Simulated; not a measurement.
# HgI2 (Cmc2_1): a series of runs, part 2 of 2

Earlier steps stand in the parts before.

## Step 9: Band structure, PBEsol

Input file input.yaml:

```yaml
crystal:
  lattice:
    - [2.3668, -3.70415, 0.0]
    - [2.3668, 3.70415, 0.0]
    - [0.0, 0.0, 13.943]
  atoms:
    - { symbol: Hg, position: [0.3414, 0.6586, 0.5039] }
    - { symbol: Hg, position: [0.6586, 0.3414, 0.0039] }
    - { symbol: I, position: [0.5931, 0.4069, 0.3711] }
    - { symbol: I, position: [0.4069, 0.5931, 0.8711] }
    - { symbol: I, position: [0.0894, 0.9106, 0.6368] }
    - { symbol: I, position: [0.9106, 0.0894, 0.1368] }
kpoints:
  mp_grid: { grid: [7, 7, 2] }
  band_path:
    path:
      - [0.0, 0.0, 0.0]
      - [0.3520671527, 0.3520671527, 0.0]
      - [0.0, 0.5, 0.0]
      - [0.0, 0.5, 0.5]
      - [0.3520671527, 0.3520671527, 0.5]
      - [0.0, 0.0, 0.5]
      - [0.0, 0.0, 0.0]
      - [-0.5, 0.5, 0.0]
    npoints: 10
scf:
  occupations: { method: fermi_dirac, width: 0.05 }
hamiltonian:
  xc: pbesol
  pseudopotentials: { kind: all_electron, lapw: { basis_error: 0.002 } }
output:
  forces: true
  stress: true
  eigenvalues: true
```

Potentials or basis: all-electron LAPW, scalar-relativistic.

Started as:

```
$ dft run input.yaml --threads 4 --pin off --max-ram 12288MiB --backend cpu --events-out ev --progress --plain --runs-dir out
```

Standard output:

```text
Warning: RAYON_NUM_THREADS=4 ignored (pool sized by the plan → 4); use --threads N
LAPW: plane waves up to 8.531 Å⁻¹, error target 2.0e-3 eV per atom; small_component_spin mean_spin; I in spheres of 1.294 Å, 25 of its electrons in bands, Dirac shells []; Hg in spheres of 1.333 Å, 44 of its electrons in bands, Dirac shells [] (how accurate: hamiltonian.pseudopotentials.lapw.basis_error, Limitations)
[... 65 lines left out ...]
  k-point 2: bands = ["-337.4017", "-337.4017", "-337.3985", "-337.3985", "-337.3459", "-337.3459", "-337.3431", "-337.3431", "-337.3393", "-337.3393", "-167.2280", "-167.2280", "-167.2160", "-167.2160", "-114.4163", "-114.4163", "-114.4076", "-114.4076", "-114.2360", "-114.2360", "-114.2238", "-114.2238", "-114.2188", "-114.2188", "-114.2138", "-114.2138", "-107.3208", "-107.3208", "-85.3192", "-85.3192", "-85.3191", "-85.3191", "-85.2810", "-85.2810", "-85.2786", "-85.2786", "-85.2687", "-85.2687", "-85.2658", "-85.2658", "-85.2649", "-85.2649", "-55.8506", "-55.8506", "-55.6698", "-55.6698", "-55.6608", "-55.6608", "-37.3169", "-37.3168", "-37.3070", "-37.3070", "-37.2615", "-37.2615", "-37.2510", "-37.2510", "-37.2478", "-37.2478", "-37.2435", "-37.2435", "-37.0984", "-37.0984", "-37.0979", "-37.0979", "-37.0839", "-37.0839", "-37.0834", "-37.0834", "-5.4720", "-5.2964", "-5.0006", "-4.7729", "0.1230", "0.2309", "0.5763", "0.5900", "0.6220", "0.6258", "0.9976", "0.9999", "1.0748", "1.0756", "2.8075", "3.1116", "4.5343", "5.2208", "5.8014", "5.8593", "6.0283", "6.2312", "6.2541", "6.4003", "6.4407", "6.5830", "9.0851", "9.7910", "11.1181", "11.2670", "11.8174", "11.9170", "13.5219", "13.8991", "14.1027", "14.5991", "15.0036", "15.1044", "15.2045", "15.5397", "15.7030", "15.8785", "16.0449", "16.4255", "16.6142"]
  k-point 31: bands = ["-337.4017", "-337.4017", "-337.3985", "-337.3985", "-337.3459", "-337.3459", "-337.3431", "-337.3431", "-337.3393", "-337.3393", "-167.2280", "-167.2280", "-167.2160", "-167.2160", "-114.4163", "-114.4163", "-114.4076", "-114.4076", "-114.2360", "-114.2360", "-114.2238", "-114.2238", "-114.2188", "-114.2188", "-114.2138", "-114.2138", "-107.3208", "-107.3208", "-85.3192", "-85.3192", "-85.3191", "-85.3191", "-85.2810", "-85.2810", "-85.2786", "-85.2786", "-85.2687", "-85.2687", "-85.2658", "-85.2658", "-85.2649", "-85.2649", "-55.8506", "-55.8506", "-55.6698", "-55.6698", "-55.6608", "-55.6608", "-37.3169", "-37.3169", "-37.3071", "-37.3071", "-37.2613", "-37.2613", "-37.2508", "-37.2508", "-37.2476", "-37.2476", "-37.2434", "-37.2434", "-37.0983", "-37.0983", "-37.0979", "-37.0979", "-37.0838", "-37.0838", "-37.0835", "-37.0835", "-5.0327", "-5.0327", "-4.8148", "-4.8148", "0.3259", "0.3259", "0.6823", "0.6823", "0.6929", "0.6929", "1.0094", "1.0094", "1.0646", "1.0646", "2.7283", "2.7283", "3.9810", "3.9810", "4.9147", "4.9147", "5.2586", "5.2586", "6.1868", "6.1868", "6.2131", "6.2131", "8.8917", "8.8917", "11.3828", "11.3828", "12.5859", "12.5859", "12.6091", "12.6091", "14.3659", "14.3659", "15.2029", "15.2029", "15.9043", "15.9043", "16.4377", "16.4377", "16.7820", "16.7820", "18.3222"]
```

bands.tsv:

```text
[... 85 lines left out ...]
```

It took 2.8 min on 4 threads of AMD EPYC 7R43 (Zen 3), shared host; peak memory 1.6 GiB.

What came out:

```yaml
Free_energy: -1841615.5631 eV
Pressure: -0.2 GPa
Largest_force: 0.099 eV/Å
Band_gap_on_the_k_mesh: 2.04 eV, indirect (least direct gap 2.21 eV)
Band_gap_along_the_path: 1.97 eV, indirect (least direct gap 2.20 eV)
```

Forces in eV/Å, atoms in the order of the input:
```
Hg   0.000  0.008  0.004
Hg   0.000 -0.008  0.004
I    0.000 -0.099 -0.004
I    0.000  0.099 -0.004
I    0.000  0.049  0.001
I    0.000 -0.049  0.001
```

Stress tensor (GPa, compression positive):
```
-0.25  0.00  0.00
 0.00  0.04  0.00
 0.00  0.00 -0.28
```

Levels at the corners of the path, in eV from the valence-band top:
```tsv
point	band 91	band 92	band 93	band 94	band 95	band 96	band 97	band 98
Γ	-0.17	-0.14	-0.10	-0.06	2.15	3.27	4.09	4.23
X	-0.88	-0.72	-0.71	-0.09	2.33	2.66	5.05	5.13
S	-0.46	-0.45	-0.30	-0.24	2.28	2.62	4.10	4.20
R	-0.59	-0.59	-0.27	-0.27	2.54	2.54	4.14	4.14
A	-0.80	-0.80	-0.34	-0.34	2.46	2.46	5.10	5.10
Z	-0.16	-0.16	-0.01	-0.01	2.71	2.71	4.18	4.18
Γ	-0.17	-0.14	-0.10	-0.06	2.15	3.27	4.09	4.23
Y	-0.68	-0.44	-0.23	-0.23	1.97	2.26	4.59	5.04
```

Caveat: spin-orbit coupling is left out, which moves the levels of the heavy elements; this functional lacks dispersion, which binds the layers, so the pressure and a relaxed spacing across them are unreliable. Expect the measured gap to be larger: semilocal functionals such as PBEsol lack the derivative discontinuity.

## Step 10: For comparison

An earlier run on the cell as given: functional PBEsol; potentials or basis all-electron LAPW, scalar-relativistic; cutoff 299 eV (chosen from the basis error); basis error allowed 0.001 eV/atom; k mesh 7 × 7 × 2; occupations fermi-dirac, width 0.05 eV; no spin polarisation.

- Pressure: -0.2 GPa
- Largest force: 0.099 eV/Å
- Band gap on the k mesh: 2.04 eV, indirect (least direct gap 2.21 eV)
- Loewdin charges: Hg +0.93; I -0.36 e
